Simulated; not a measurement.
## MnRh: pressure and cell moment against volume per atom

All results are calculated. Periodic Kohn-Sham DFT of a crystal at fixed atoms; pressure and stress are positive in compression; the energy is the free energy less that of spherical unpolarised free atoms; site moments are those in the method's own spheres, positive along +z.

Cell of the first row (space group Pm-3m, No. 221):
```
MnRh
1.0
      3.0029     0.0000     0.0000
      0.0000     3.0029     0.0000
      0.0000     0.0000     3.0029
Mn Rh
1 1
Direct
  0.00000 0.00000 0.00000
  0.50000 0.50000 0.50000
```

Settings of every row: method all-electron LAPW; functional PBE; relativity scalar; k mesh 12x12x12; filling fermi-dirac; smearing width 0.08 eV; basis error target 1 meV/atom; nucleus gaussian.

Atom:
```
element  start moment (bohr magneton)
     Mn                             4
     Rh                             0
```

Limits: with one magnetic atom in the cell only parallel moments are possible.

```
row  volume per atom (Å³)  pressure (GPa)  cell moment (bohr magneton)  energy less free atoms (eV/atom)
  1                13.539           5.803                        4.067                           -8.5016
  2                13.821           1.677                        4.082                           -8.5081
  3                14.103          -1.997                        4.095                           -8.5077
  4                14.385               ?                            ?                                 ?
  5                14.667          -8.113                        4.121                           -8.4895
```

Question: what pressure and cell moment should row 4 give?

Worked fit of pressure. Take u = (V_r/V)^(2/3) − 1 with V_r = 13.962 Å³ an atom, which is twice the finite (Eulerian) strain; such expansions in the strain, on which the Birch-Murnaghan equation of state is built, carry the rest volume and the bulk modulus. The shown rows have u = 0.02072, 0.00679, -0.00668, -0.03231. Least squares give pressure = −0.2145 + 272.479 × u + 866.97 × u² GPa; a straight line predicts inner rows, each left out in turn, worse (root mean square 0.38 against 0.0028 GPa). The rows lie off it by 0.000, 0.001, -0.001, 0.000. The pressure vanishes at u = 0.0008, or V = 13.95 Å³ an atom, and there the bulk modulus at fixed shape and fractions is B = −V dP/dV = (2/3)(1 + u) dP/du = 183 GPa. The withheld row has u = -0.0197, so the fit gives −0.2145 + 272.479 × (-0.0197) + 866.97 × (-0.0197)² = -5.246 GPa.

The calculation gave -5.25 GPa. The fit lies 0.004 GPa (0.029 % of the column's range) above it; its largest miss of a shown row is 0.001 GPa.

Worked fit of cell moment. Take t = volume per atom − 14, in Å³. The shown rows have t = -0.461, -0.179, 0.103, 0.667. Their means are 0.0325 and 4.0913 bohr magneton; the sums about the means are S_tt = 0.6958 and S_ty = 0.03306, whose ratio is the slope. Least squares give cell moment = 4.0897 + 0.0475 × t bohr magneton. The rows lie off it by -0.001, 0.001, 0.000, 0.000. The withheld row has t = 0.385, so the fit gives 4.0897 + 0.0475 × (0.385) = 4.108 bohr magneton.

The calculation gave 4.108 bohr magneton. The fit meets it to the printed digit.

The other values of row 4: energy less free atoms -8.5013 eV/atom.

Time and hardware: 5 timed runs behind this (inputs of 2 atoms) took 56 to 80 s of wall time each (median 66 s), on one thread (processor not recorded). The program was a development build.
